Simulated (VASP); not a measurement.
# CaF₂: band gap, by functional

CaF₂, Fm-3m (no. 225), 3 atoms in the cell.

| Functional | Gap, path and mesh (eV) | Direct gap, path and mesh (eV) | Gap on the mesh (eV) | c of the potential (pure number) | Time (s) |
|---|---|---|---|---|---|
| mBJ (c = 1.0) | 8.36 | 8.59 | 8.39 | 1.000 | 27 |
| mBJ (c = 1.1) | 8.80 | 8.94 | 8.83 | 1.100 | 26 |
| mBJ (c = 1.2) | 9.24 | 9.24 | 9.31 | 1.200 | 30 |
| mBJ (c = 1.3) | 9.54 | 9.54 | 9.60 | 1.300 | 29 |
| mBJ (c = 1.45) | 9.99 | 9.99 | 10.05 | 1.450 | 33 |
| mBJ (c = 1.6) | 10.44 | 10.44 | 10.48 | 1.600 | 29 |

## Input of the first row

INCAR.step1:
```
SYSTEM = CaF2
  PREC = Accurate
  ENCUT = 520
  EDIFF = 1E-5
  ISMEAR = 0
  SIGMA = 0.02
  LREAL = .False.
  LASPH = .True.
  GGA_COMPAT = .False.
  ALGO = Normal
  NELM = 150
  ISIF = 2
  LWAVE = .True.
  LCHARG = .False.
  GGA = PE
  NBANDS = 19
  KPAR = 4
```

INCAR.step2, as INCAR.step1 but for:
```
- EDIFF = 1E-5
- NELM = 150
- ISIF = 2
- LWAVE = .True.
- GGA = PE
+ EDIFF = 1E-6
+ NELM = 300
+ ISIF = 0
+ LWAVE = .False.
+ ISTART = 1
+ METAGGA = MBJ
+ CMBJ = 1.0
+ LMIXTAU = .True.
```

KPOINTS:
```
k-points
0
Gamma
  7 7 7
```

KPOINTS_OPT:
```
path GXWKGLUWLK,UX
10
line-mode
reciprocal
 0.0000000000  0.0000000000  0.0000000000  G
 0.5000000000  0.0000000000  0.5000000000  X

 0.5000000000  0.0000000000  0.5000000000  X
 0.5000000000  0.2500000000  0.7500000000  W

 0.5000000000  0.2500000000  0.7500000000  W
 0.3750000000  0.3750000000  0.7500000000  K

 0.3750000000  0.3750000000  0.7500000000  K
 0.0000000000  0.0000000000  0.0000000000  G

 0.0000000000  0.0000000000  0.0000000000  G
 0.5000000000  0.5000000000  0.5000000000  L

 0.5000000000  0.5000000000  0.5000000000  L
 0.6250000000  0.2500000000  0.6250000000  U

 0.6250000000  0.2500000000  0.6250000000  U
 0.5000000000  0.2500000000  0.7500000000  W

 0.5000000000  0.2500000000  0.7500000000  W
 0.5000000000  0.5000000000  0.5000000000  L

 0.5000000000  0.5000000000  0.5000000000  L
 0.3750000000  0.3750000000  0.7500000000  K

 0.6250000000  0.2500000000  0.6250000000  U
 0.5000000000  0.0000000000  0.5000000000  X
```

POSCAR:
```
CaF2
1.0
    0.0000000000      2.7310000000      2.7310000000
    2.7310000000      0.0000000000      2.7310000000
    2.7310000000      2.7310000000      0.0000000000
Ca F
1 2
Direct
    0.0000000000      0.0000000000      0.0000000000
    0.7500000000      0.7500000000      0.7500000000
    0.2500000000      0.2500000000      0.2500000000
```

Commands (each step's output is kept before the next begins):
```
cat potpaw_PBE.64/Ca_sv/POTCAR potpaw_PBE.64/F/POTCAR > POTCAR
cp INCAR.step1 INCAR
mpirun -np 4 vasp_std > vasp.out
cp INCAR.step2 INCAR
mpirun -np 4 vasp_std > vasp.out
```

Changes of the last row against the first:
```
(step 2)
- CMBJ = 1.0
+ CMBJ = 1.6
```

VASP 6.6.1 took 27 s on 4 cores (Intel Xeon Platinum 8375C @ 2.90GHz (Ice Lake)), a shared host.
